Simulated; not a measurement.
A sound run on GaNi3 (Pm-3m), parallel moments (DFT, PBE, PAW with the program's default frozen-core files, scalar-relativistic):

```yaml
crystal:
  lattice:
    - [3.5365384233, 0.0, 0.0]
    - [0.0, 3.5365384233, 0.0]
    - [0.0, 0.0, 3.5365384233]
  atoms:
    - { symbol: Ga, position: [0.0, 0.0, 0.0] }
    - { symbol: Ni, position: [0.5, 0.0, 0.5], spin: 1.5 }
    - { symbol: Ni, position: [0.0, 0.5, 0.5], spin: 1.5 }
    - { symbol: Ni, position: [0.5, 0.5, 0.0], spin: 1.5 }
magnetization:
  spin_polarized: true
kpoints:
  mp_grid: { grid: [8, 8, 8] }
scf:
  occupations: { method: fermi_dirac, width: 0.08 }
  lower_state_search: "off"
hamiltonian:
  xc: pbe
  pseudopotentials: { kind: paw }
output:
  forces: true
  stress: true
  eigenvalues: true
  populations: true
```

It converged in 17 iterations. Site moments (μB): Ga1 -0.01, Ni2 0.22, Ni3 0.22, Ni4 0.22. Cell moment 0.62 μB. Pressure 8.11 GPa.

The input is then changed, output keys apart:

```diff
+  convergence: { dr2_threshold: 1.0e-06 }
+  mixing: { preconditioner: local_kerker }
+accuracy: high
```

Q: What does the program do with it?

A: Self-consistency was reached. Free energy -21303.3119 eV against -21303.3119 eV, cell moment 0.62 μB, pressure 8.11 GPa. The change did no harm here: the energy is that of the sound run to 1 meV per atom.
```
Warning: scf.convergence.dr2_threshold = 1e-6 eV is looser than this run's default, which is 1e-7 eV or tighter. The error in the forces grows as the threshold's square root, so leave the key out unless less accurate forces are enough
Warning: output.stress: scf.convergence.dr2_threshold = 1e-6 eV is looser than the 4e-10 eV advised for a printed stress (1e-10 eV for each atom of the cell: 4). What an SCF threshold leaves in a stress goes as its square root, and in the free energy as the threshold itself, and one threshold admits the most on a small cell: of the crystals measured, under no hybrid functional and no lock of the m …
Engine: dft
Pseudopotentials: kind: paw
Pseudopotential: Ga, paw, valence charge 13, recommended cutoff 420 eV (normal), Ga.paw
Pseudopotential: Ni, paw, valence charge 18, recommended cutoff 420 eV (normal), Ni.paw
Functional definition: PBE
  parameter kappa = 0.804
  parameter beta = 0.06672455060314922
  exchange = pbe_x(kappa = kappa, mu = beta*pi^2/3)
  correlation = pbe_c(beta = beta)
Crystal: 4 atoms, lattice volume = 44.232 Å³
Basis set: ecut = 420 eV, 847 PW (Γ), exchange–correlation on 54×54×54 points (8 copies of the dense FFT grid, shifted against one another)
Bands: 43, of which v1, the nominal top of the filled ones, is band 34 counted from 1 (33 counted from 0)
Symmetry: 48 space group operations
[...]
        0.000000       8.109574       0.000000
        0.000000       0.000000       8.109574
  P = ⅓ Tr σ = 8.1096 GPa (81.096 kbar)
--- Band table (eV; the first three rows and the last of 70) ---
  k-point 0 ↑: bands = ["-85.3451", "-85.3134", "-85.3134", "-45.8009", "-45.8009", "-45.8009", "-45.7245", "-45.7245", "-45.7245", "-45.6550", "-45.6550", "-45.6550", "3.2534", "3.2534", "3.3222", "3.3222", "3.3222", "6.8781", "13.1780", "14.3674", "14.3674", "14.5162", "14.5162", "14.5162", "16.4955", "16.4955", "16.4955", "17.2391", "17.2391", "17.5452", "17.7460", "17.7460", "17.7460", "18.286 …
  k-point 1 ↑: bands = ["-85.3441", "-85.3144", "-85.3134", "-45.7978", "-45.7978", "-45.7960", "-45.7253", "-45.7253", "-45.7247", "-45.6605", "-45.6573", "-45.6573", "3.2572", "3.2676", "3.3227", "3.3227", "3.3234", "7.0699", "13.2240", "14.1852", "14.4768", "14.5342", "14.5342", "14.5481", "16.3019", "16.3019", "16.4550", "17.0818", "17.2369", "17.3397", "17.3397", "17.4736", "17.6220", "17.746 …
  k-point 2 ↑: bands = ["-85.3411", "-85.3174", "-85.3133", "-45.7896", "-45.7896", "-45.7819", "-45.7280", "-45.7280", "-45.7252", "-45.6757", "-45.6628", "-45.6628", "3.2664", "3.3014", "3.3242", "3.3242", "3.3263", "7.6350", "12.9433", "13.8517", "14.5700", "14.5700", "14.6313", "14.7781", "15.9583", "15.9583", "16.3510", "16.4418", "16.9602", "16.9602", "17.0640", "17.1823", "17.3136", "17.746 …
  k-point 34 ↓: bands = ["-85.0425", "-85.0425", "-85.0425", "-45.5440", "-45.5440", "-45.5440", "-45.5190", "-45.4210", "-45.4210", "-45.4210", "-45.3370", "-45.3370", "3.2600", "3.2600", "3.2600", "3.4006", "3.4006", "11.0264", "14.1116", "14.1116", "14.1116", "15.3334", "15.3334", "15.3334", "15.9105", "15.9105", "15.9105", "16.7025", "16.7025", "16.7025", "16.9530", "16.9530", "17.4051", "17.8 …
--- Löwdin populations: 4 sites ---
  site symbol       q [e]    m [muB]
     0     Ga     13.8104    -0.0309
     1     Ni     17.5593     0.2218
     2     Ni     17.5593     0.2218
     3     Ni     17.5593     0.2218
  spilling = 0.007637 (of n_electrons = 67.000000)
```

Time and hardware: of two timed runs behind this (inputs of 4 atoms), the shorter took 4.9 s of wall time and the longer 8.8 s, on 2 threads of AMD EPYC 7R43 (Zen 3). Launch command: `dft run input.yaml --threads 2 --pin off --max-ram 6144MiB --backend cpu --events-out ev --progress --plain --runs-dir out`. The hosts were shared, so the times are rough. The program was a development build.
